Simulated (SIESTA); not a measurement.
Write the native input for SIESTA 5.4.2 that does the following.

| Quantity | Value |
| --- | --- |
| Task | band structure |
| Functional | LDA |
| Potentials or basis | PseudoDojo 0.4 standard (LDA files) |
| Basis | DZP (energy shift 0.003 Ry; two zetas on semicore shells) |
| Grid cutoff | 500 Ry |
| Energy shift | 0.003 Ry |
| k mesh | 7 × 7 × 4 |
| Occupations | fermi-dirac, width 0.05 eV |
| Spin | no spin polarisation |

The system is PbI2.

```
Pb I
1.0
     4.55500    0.00000    0.00000
    -2.27750    3.94475    0.00000
     0.00000    0.00000    6.97700
Pb I
1 2
Cartesian
  0.0000 0.0000 0.0000
  2.2775 1.3149 5.1281
  0.0000 2.6298 1.8489
```

These files were run (other wordings do the same):

PbI2.fdf

```
SystemName                      PbI2
SystemLabel                     PbI2
NumberOfSpecies                 2
NumberOfAtoms                   3
%block ChemicalSpeciesLabel
  1  82 Pb
  2  53 I
%endblock ChemicalSpeciesLabel

LatticeConstant                 1.0 Ang
%block LatticeVectors
     4.5550000000     0.0000000000     0.0000000000
    -2.2775000000     3.9447457142     0.0000000000
     0.0000000000     0.0000000000     6.9770000000
%endblock LatticeVectors
AtomicCoordinatesFormat         Fractional
%block AtomicCoordinatesAndAtomicSpecies
     0.0000000000     0.0000000000     0.0000000000  1  Pb
     0.6666666667     0.3333333333     0.7350000000  2  I
     0.3333333333     0.6666666667     0.2650000000  2  I
%endblock AtomicCoordinatesAndAtomicSpecies

%block kgrid.MonkhorstPack
    7   0   0  0.0
    0   7   0  0.0
    0   0   4  0.0
%endblock kgrid.MonkhorstPack
XC.Functional                   LDA
XC.Authors                      PW92
PAO.BasisSize                   DZP
PAO.EnergyShift                 0.003 Ry
Mesh.Cutoff                     500 Ry
OccupationFunction              FD
ElectronicTemperature           0.05 eV
MaxSCFIterations                120
SCF.MustConverge                false
SCF.Mixer.Method                Pulay
SCF.Mixer.Weight                0.25
SCF.Mixer.History               8
SCF.DM.Tolerance                5.0e-05
SCF.H.Tolerance                 1.0e-03 eV
WriteForces                     true
Charge.Mulliken                 end
BandLinesScale                  ReciprocalLatticeVectors
%block BandLines
    1    0.000000   0.000000   0.000000  \Gamma
   11    0.500000   0.000000   0.000000  M
    6    0.333333   0.333333   0.000000  K
   13    0.000000   0.000000   0.000000  \Gamma
    6    0.000000   0.000000   0.500000  A
   11    0.500000   0.000000   0.500000  L
    6    0.333333   0.333333   0.500000  H
   13    0.000000   0.000000   0.500000  A
    1    0.500000   0.000000   0.500000  L
    6    0.500000   0.000000   0.000000  M
    1    0.333333   0.333333   0.000000  K
    6    0.333333   0.333333   0.500000  H
%endblock BandLines
%block PAO.Basis
  Pb 4
  n=6 0 2
    6.142 0.000
  n=6 1 2
    8.773 0.000
  n=5 2 2
    4.164 0.000
  n=6 2 1
    8.773
%endblock PAO.Basis
```

Potentials or basis: PseudoDojo 0.4 standard (LDA files), DZP (energy shift 0.003 Ry; two zetas on semicore shells).

The run is started by

```sh
$ siesta PbI2.fdf > PbI2.out 2>&1
```

Results of the run:

```yaml
Pressure: -0.7 GPa
Largest_force: 0.078 eV/Å
Band_gap_on_the_k_mesh: 2.15 eV, direct
Band_gap_along_the_path: 2.15 eV, direct
```

Caveat: spin-orbit coupling is left out, which as a rule narrows the gap of such compounds by several tenths of an eV; the basis of atomic orbitals isn't converged, which shifts pressures, moduli and gaps.

Run time: 29 s on 1 thread of Intel(R) Xeon(R) Platinum 8488C (Sapphire Rapids), with other jobs on the host, peak memory 0.3 GiB.
